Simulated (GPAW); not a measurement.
SiO2:

```
CELL_PARAMETERS angstrom
3.97557 2.29530 2.61654
-3.97557 2.29530 2.61654
0.00000 -4.59060 2.61654
ATOMIC_POSITIONS crystal
Si 0.28433 0.50000 0.71567
Si 0.50000 0.71567 0.28433
Si 0.71567 0.28433 0.50000
O 0.33352 0.66648 0.00000
O 0.66648 0.00000 0.33352
O 0.00000 0.33352 0.66648
O 0.69051 0.50000 0.30949
O 0.50000 0.30949 0.69051
O 0.30949 0.69051 0.50000
```

The cell comes from a database or a generator and needn't be the stable form of this composition.

```yaml
Program: GPAW 26.7.0
Task: relaxation of cell and atoms
Functional: PBE
Potentials_or_basis: GPAW PAW data sets (gpaw-data 1.2.1)
Cutoff: 800 eV
Basis: pw
k_mesh: 3 × 3 × 3
Occupations: fermi-dirac, width 0.05 eV
Spin: no spin polarisation
```

At the start: pressure 6.8 GPa; volume 15.92 Å³/atom.

Question: Where does the relaxation end?

Answer: Over 18 steps the energy falls by 15.6 meV/atom and the volume is 16.59 Å³/atom (+4.2 %); space group R32 (No. 155, to 0.05 Å).

The path:
| step | energy change (eV) | largest force (eV/Å) | pressure (GPa) | volume (Å³) |
| --- | --- | --- | --- | --- |
| 1 | 0.0000 | 0.7207 | 6.84 | 143.26 |
| 2 | -0.0488 | 0.4873 | 5.53 | 143.72 |
| 3 | -0.1100 | 0.1712 | 1.93 | 145.16 |
| 4 | -0.1141 | 0.1946 | 1.57 | 145.42 |
| 5 | -0.1268 | 0.1375 | 0.43 | 146.55 |
| 6 | -0.1295 | 0.1062 | 0.34 | 146.89 |
| 7 | -0.1309 | 0.1028 | 0.44 | 147.07 |
| 8 | -0.1323 | 0.0886 | 0.51 | 147.24 |
| 9 | -0.1350 | 0.1188 | 0.52 | 147.69 |
| 10 | -0.1372 | 0.0909 | 0.36 | 148.20 |
| 11 | -0.1382 | 0.0270 | 0.15 | 148.47 |
| 12 | -0.1384 | 0.0047 | 0.06 | 148.50 |
| 13 | -0.1384 | 0.0152 | 0.03 | 148.49 |
| 14 | -0.1385 | 0.0305 | -0.01 | 148.51 |
| 15 | -0.1389 | 0.0474 | -0.06 | 148.57 |
| 16 | -0.1394 | 0.0577 | -0.11 | 148.77 |
| 17 | -0.1402 | 0.0447 | -0.10 | 149.07 |
| 18 | -0.1407 | 0.0166 | -0.04 | 149.29 |

Final structure:
```cif
data_structure
_symmetry_space_group_name_H-M 'P 1'
_symmetry_Int_Tables_number 1
_cell_length_a 5.3593
_cell_length_b 5.3593
_cell_length_c 5.3593
_cell_angle_alpha 97.745
_cell_angle_beta 97.745
_cell_angle_gamma 97.745
_cell_volume 149.29
loop_
_atom_site_label
_atom_site_type_symbol
_atom_site_fract_x
_atom_site_fract_y
_atom_site_fract_z
_atom_site_occupancy
Si1 Si 0.28521 0.50000 0.71479 1
Si2 Si 0.50000 0.71479 0.28521 1
Si3 Si 0.71479 0.28521 0.50000 1
O1 O 0.33288 0.66712 0.00000 1
O2 O 0.66712 0.00000 0.33288 1
O3 O 0.00000 0.33288 0.66712 1
O4 O 0.69144 0.50000 0.30856 1
O5 O 0.50000 0.30856 0.69144 1
O6 O 0.30856 0.69144 0.50000 1
```

Caveat: the k mesh is coarse; the real-space grid changes only in steps as the cell moves.

A run of the PBE cell relaxation behind this (9 atoms in its input) needed 12 min of wall time on one thread of Arm Neoverse V1. The host was shared, so the time is rough.
